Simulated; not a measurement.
## YVO₄: gradients before and after relaxing the atoms

Start: a COD entry, taken as it stands.

```cif
data_YVO4
_symmetry_space_group_name_H-M 'I4_1/amd:1'
_symmetry_Int_Tables_number 141
_cell_length_a 7.1200
_cell_length_b 7.1200
_cell_length_c 6.2890
_cell_angle_alpha 90.000
_cell_angle_beta 90.000
_cell_angle_gamma 90.000
loop_
_atom_site_label
_atom_site_type_symbol
_atom_site_symmetry_multiplicity
_atom_site_Wyckoff_symbol
_atom_site_fract_x
_atom_site_fract_y
_atom_site_fract_z
Y Y 4 a 0.0000 0.5000 0.2500
V V 4 b 0.0000 0.0000 0.5000
O O 16 h 0.0000 0.1852 0.3251
```

One atom of each set is listed; the run and its k-mesh use a cell of 12 atoms with edges of 5.94, 5.94, 5.94 Å.

Method: Kohn–Sham DFT, PBE, plane waves and PAW (field gradients read without the response of the frozen cores, which leaves them typically 4 to 6 % off), scalar-relativistic, 420 eV cutoff, Γ-centred 5×5×5 k-points, Fermi–Dirac smearing 0.02 eV.

The largest force at the start is 0.18 eV/Å. Relaxing the ions at fixed cell moves them by 0.005 Å at most (atom 12, O) and 0.004 Å rms. End positions:

Y (0.0000, 0.5000, 0.2500)
V (0.0000, 0.0000, 0.5000)
O (0.0000, 0.1851, 0.3259)

```tsv
site	moved (Å)	first shell before	first shell after	V_zz before (10²¹ V/m²)	η before
Y	0.000	8 O at 2.29–2.43 Å	8 O at 2.29–2.44 Å	4.72	0.00
V	0.000	4 O at 1.72 Å	4 O at 1.71 Å	-4.11	0.00
O	0.005	1 V at 1.72 Å	1 V at 1.71 Å	1.90	0.93
```

Question: How do the gradients change?

Answer: 

```json
{"site": "Y", "V_zz after": "4.72", "η after": "0.00", "change of V_zz": "0.00"}
{"site": "V", "V_zz after": "-4.01", "η after": "0.00", "change of V_zz": "+0.10"}
{"site": "O", "V_zz after": "1.87", "η after": "0.98", "change of V_zz": "-0.03"}
```

The largest change of V_zz is on V, from -4.11 to -4.01. In per cent, |V_zz| changes by 0 on Y, -2 on V, -2 on O (all sites that start above 0.5).

Without spin–orbit coupling (the program notes it for Y) the gradients can shift by some per cent, and by up to a factor of two, as the program warns.

Of two timed runs behind this (inputs of 12 atoms), the shorter needed 9.3 s of wall time and the longer 20 s, on one thread of Intel Xeon Platinum 8375C (Ice Lake). Launch command: `dft run input.yaml --threads 1 --pin off --max-ram 3072MiB --backend cpu --events-out ev --progress --plain --runs-dir out`. The hosts were shared with other jobs. The program was a development build.
